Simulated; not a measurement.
**SrAl4: levels along high-symmetry lines**

```yaml
crystal:
  lattice:
    - [-2.24454, 2.24454, 5.60320]
    - [2.24454, -2.24454, 5.60320]
    - [2.24454, 2.24454, -5.60320]
  atoms:
    - { symbol: Sr, position: [0.00000, 0.00000, 0.00000] }
    - { symbol: Al, position: [0.75000, 0.25000, 0.50000] }
    - { symbol: Al, position: [0.25000, 0.75000, 0.50000] }
    - { symbol: Al, position: [0.39572, 0.39572, 0.00000] }
    - { symbol: Al, position: [0.60428, 0.60428, 0.00000] }
```

Atom numbers follow the list: Sr1, Al2, Al3, Al4, Al5.

The geometry is COD entry 3000256, unchecked; take it as a test cell. It was measured hot, at 800 K.

These are results of an electronic-structure code, DFT, PBE, all-electron LAPW, scalar-relativistic, not measurements.

Numerical set-up: a Γ-centred 9×9×9 k mesh, Fermi–Dirac smearing of 0.05 eV, basis error target 1 meV/atom, no spin polarisation.

Points in fractions of the reciprocal vectors of this cell: Γ (0, 0, 0), X (0, 0, 0.5), P (0.25, 0.25, 0.25), N (0, 0.5, 0), M (0.5, 0.5, -0.5), S (0.29, 0.71, -0.29), S0 (-0.29, 0.29, 0.29). The path joins them by straight lines in the order Γ–X–P–N–Γ–M–S–S0–Γ; legs that retrace an earlier one aren't tabulated. Energies are in eV from the Fermi level.

Task: Is there a gap?

Result: none: bands cross the Fermi level, a metal.

Task: List the levels between -14 and 2.5 eV at the symmetry points.

Result: 
Γ: -9.14, -4.76, -4.43, -2.03 (×2), -1.41, -0.41, 0.11 (×2), 0.76
X: -6.63, -5.32, -5.29, -4.95, -3.22, -2.46, -1.76, 0.71, 0.89, 1.25
P: -6.61, -5.31 (×2), -5.04, -2.99, -2.17 (×2), -0.22, 1.94 (×2)
N: -7.36, -6.95, -4.57, -3.73, -1.35, -0.75, -0.22, -0.06, 0.89, 0.97, 1.18
M: -8.37, -7.31, -2.12, -2.10 (×2), -0.84, -0.16, 1.12 (×2), 1.88, 2.11
S: -7.25, -7.03, -5.26, -2.09, -1.87, -1.52, 0.13, 0.20, 1.20, 1.24, 1.47, 2.36
S0: -7.25, -7.03, -5.26, -2.09, -1.87, -1.52, 0.13, 0.20, 1.20, 1.24, 1.47, 2.36

Timing: the run behind this (5 atoms in its input) needed 76 s of wall time on 2 threads of AMD EPYC 7R43 (Zen 3), with a peak memory of 0.71 GiB. Command: `dft run input.yaml --threads 2 --pin off --max-ram 6144MiB --backend cpu --events-out ev --progress --plain --runs-dir out`. The host was shared, so the time is rough. The program was a development build.
